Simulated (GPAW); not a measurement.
Runs of GPAW 26.7.0 on Sn. The structure is tetragonal, space group I4_1/amd (No. 141). Conventional cell: a = 5.880 Å, b = 5.880 Å, c = 3.199 Å, α = 90.00°, β = 90.00°, γ = 90.00°. Around Sn (site symmetry -4m2) lie 6 Sn at 3.05 to 3.20 Å. 

```tsv
task	level	potentials or basis	spin	cell	optimizer	fmax	max steps	target pressure	band path	gap on the mesh (eV)	pressure (GPa)	relaxed volume (Å³/atom)
relaxation of cell and atoms	mBEEF	GPAW PAW data sets (gpaw-data 1.2.1), pw	off	relaxed to -2 GPa	FIRE	0.05 eV/Å	100	-2 GPa	-	none	-2.0	-
relaxation of cell and atoms	PBE+D3(BJ)	GPAW PAW data sets (gpaw-data 1.2.1), pw	off	relaxed	BFGS	0.02 eV/Å	60	-	-	none	-0.1	(a)
relaxation of cell and atoms	LDA	the program's PAW data sets (release 1.2.1) made for this functional, pw	off	relaxed	BFGS	0.02 eV/Å	40	-	-	none	0.0	25.96
band structure	TASK	GPAW PAW data sets (gpaw-data 1.2.1), pw	SOC, no magnetisation	as given	-	-	-	-	GXMGZPNZ1M,XP	-	2.9	-
```

Alike in all rows: k mesh 7 × 7 × 7; cutoff (eV) 600; smearing fermi-dirac 0.05 eV.

Fill in the values left out.

(a) 27.01.

Caveats: the real-space grid changes only in steps as the cell moves (some runs); the PAW data sets were made with another functional, which shifts forces and pressure a little (some runs); pairwise dispersion overbinds metals, which lowers pressure and volume (some runs); spin-orbit coupling was added after a scalar SCF, so levels and gaps hold it while energy, forces, pressure and moments don't (some runs); this program's spin-orbit splittings come out too wide for heavy elements (some runs).

A k mesh can miss the band edges, and rows without SOC leave out spin-orbit coupling on Sn.

A gap of «none» marks a metal or a gap under the smearing width.

Wall time of the runs with 2 atoms in the input: PBE+D3(BJ) cell relaxation, 2.7 min; LDA cell relaxation, 3.1 min; TASK band structure, 8.3 min; mBEEF cell relaxation, 21 min. They ran on one thread of Arm Neoverse V1. Each time covers all that its run computed. The hosts were shared with other jobs.
